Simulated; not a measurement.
## MgZnO2: do energies and stresses tell the same story?

Computed with DFT PBE, scalar-relativistic, plane waves, PAW.

Plane waves to 420 eV, a k mesh through Γ of 12×12×12 on the computed 4-atom cell and Gaussian smearing (0.02 eV); no spin polarisation.

Relaxed cell: R-3m, a = 3.042 Å, b = 3.042 Å, c = 14.805 Å, α = 90.00°, β = 90.00°, γ = 120.00°, 4 atoms in the primitive cell. Whether it is the stable form of this composition wasn't checked.

Energies at zero smearing and pressures from the stress tensor, at volumes with shape and atoms relaxed:
```tsv
V (Å³/atom)	E − E(first) (meV/atom)	P (GPa)
8.699	0.00	26.37
8.995	-40.94	18.10
9.292	-67.77	11.07
9.589	-82.59	5.09
9.885	-87.15	0.00
10.182	-83.03	-4.36
10.478	-71.45	-8.06
10.874	-46.30	-12.17
```

Question: Check P = −dE/dV between neighbouring volumes, and get the bulk modulus from the pressures alone.

Answer: With 1 eV/Å³ = 160.2 GPa:
| middle V (Å³/atom) | −ΔE/ΔV (GPa) | mean P (GPa) |
| --- | --- | --- |
| 8.847 | 22.120 | 22.238 |
| 9.144 | 14.494 | 14.587 |
| 9.440 | 8.007 | 8.082 |
| 9.737 | 2.464 | 2.543 |
| 10.033 | -2.228 | -2.181 |
| 10.330 | -6.257 | -6.210 |
| 10.676 | -10.188 | -10.118 |

The two differ by 0.12 GPa at most. The mean of two end pressures misses the average over a step by about ΔV² P″/12, up to 0.11 GPa here; with that taken off 0.01 GPa remains. Around V = 9.885 Å³/atom, the two neighbours give B = −V ΔP/ΔV = 9.885 × 9.45 / 0.593 = 157.5 GPa, against B0 = 156.7 GPa from the Birch–Murnaghan fit of the energies.

Wall-clock times with 4 atoms in the input, where recorded: PBE cell relaxation, 14 s on 4 threads of Arm Neoverse V1; PBE fixed-volume relaxation (7 runs), 33 to 36 s each on one thread (processor not recorded); PBE single point, 47 s on one thread (processor not recorded). This isn't a like-for-like benchmark. Some hosts were shared with other jobs. The program was a development build.
